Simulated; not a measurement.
Computed with DFT PBE, scalar-relativistic, plane waves, PAW. Settings: cutoff 420 eV, Γ-centred meshes spaced at most about 0.3 Å⁻¹ (2π included), Gaussian smearing. No spin polarisation.

Temperature and zero-point effects are left out.

Problem. Order these relaxed structures of CdS by energy, lowest first, with the energy over the lowest of them.
A.

```
Cd S
1.0
     0.00000    2.96321    2.96321
     2.96321    0.00000    2.96321
     2.96321    2.96321    0.00000
Cd S
1 1
Direct
  0.00000 0.00000 0.00000
  0.75000 0.75000 0.75000
```

B.

```
Cd S
1.0
     0.00000    2.74750    2.74750
     2.74750    0.00000    2.74750
     2.74750    2.74750    0.00000
Cd S
1 1
Direct
  0.00000 0.00000 0.00000
  0.50000 0.50000 0.50000
```

Solution. A (0 meV/atom), B (135 meV/atom). Forms: A zinc blende type, F-43m; B rock salt type, Fm-3m. Counting S atoms around Cd (those within 1.25 times the shortest such distance or 1.15 times the sum of covalent radii): A has Cd 4; B has Cd 6. Origin: A, reached from a cell as deposited in COD, among other starts; B, reached from a Materials Project cell, among other starts. The lowest form computed isn't among them: it has the wurtzite type, space group P6_3mc (No. 186), 26.0 Å³/atom, is reached from a cell as deposited in COD and lies 1 meV/atom below the best shown.

Cells relaxed within their symmetry can be saddle points. Some types were kept out of the candidates beforehand, so the set may lack a known form.
